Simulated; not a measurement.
## CaS (Oldhamite): the effect of functional

Crystal: CaS (Oldhamite).

```xyz
2
Lattice="0.0000 2.8988 2.8988 2.8988 0.0000 2.8988 2.8988 2.8988 0.0000" Properties=species:S:1:pos:R:3 pbc="T T T"
Ca    0.0000    0.0000    0.0000
S     2.8988    2.8988    2.8988
```

The cell isn't the ideal one: volume scaled by 1.06.

Alike in all runs:

```yaml
Program: an electronic-structure code
Task: single point
Potentials_or_basis: all-electron LAPW, scalar-relativistic
Cutoff: 160 eV (chosen from the basis error)
Basis_error_allowed: 0.001 eV/atom
k_mesh: 8 × 8 × 8
Occupations: fermi-dirac, width 0.05 eV
Spin: no spin polarisation
```

Problem. One run gave: gap on the mesh 2.36 eV; pressure -4.5 GPa. Which functional did it use?
A. r2SCAN
B. PBEsol
C. LDA

Solution. B.

| functional | gap on the mesh (eV) | pressure (GPa) |
| --- | --- | --- |
| LDA | 2.26 | -6.4 |
| PBEsol | 2.36 | -4.5 |
| r2SCAN | 2.91 | -2.9 |

A k mesh can miss the band edges.

Wall-clock times with 2 atoms in the input: LDA single point, 3.6 s; PBEsol single point, 3.9 s; r2SCAN single point, 5.6 s. They ran on one thread of AMD EPYC 7R43 (Zen 3). This isn't a like-for-like benchmark. The hosts were shared, and the program was a development build.
